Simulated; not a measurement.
The system is KMnF3.

```
Mn K F
1.0
     4.18930    0.00000    0.00000
     0.00000    4.18930    0.00000
     0.00000    0.00000    4.18930
Mn K F
1 1 3
Cartesian
  0.0000 0.0000 0.0000
  2.0947 2.0947 2.0947
  0.0000 0.0000 2.0947
  0.0000 2.0947 0.0000
  2.0947 0.0000 0.0000
```

Program: an electronic-structure code. Alike in all runs: task single point; level PBE; potentials or basis built-in PAW; spin collinear, ferromagnetic start; cell as given; k mesh 5 × 5 × 5; cutoff (eV) 420; smearing fermi-dirac 0.05 eV.

Task: Order these runs on this cell by their pressure, lowest first.
A. fixed moment (μB) 2.0
B. fixed moment (μB) 5.0
C. fixed moment (μB) 3.0
D. fixed moment (μB) 8.0
E. fixed moment (μB) 4.0

Result: A (-6.2 GPa), C (-4.2 GPa), E (-1.1 GPa), B (3.1 GPa), D (27.7 GPa).

Caveats: the total moment is fixed, so each spin has its own Fermi level; a cell with one magnetic atom can't hold antiferromagnetic order, which such compounds often take; the thresholds are loose for stress.

Cost: 5 timed runs behind this (PBE single point; inputs of 5 atoms) needed 1.4 to 1.8 s of wall time each (median 1.6 s), on 2 threads of Intel Xeon Platinum 8488C (Sapphire Rapids). The hosts were shared, and the program was a development build.
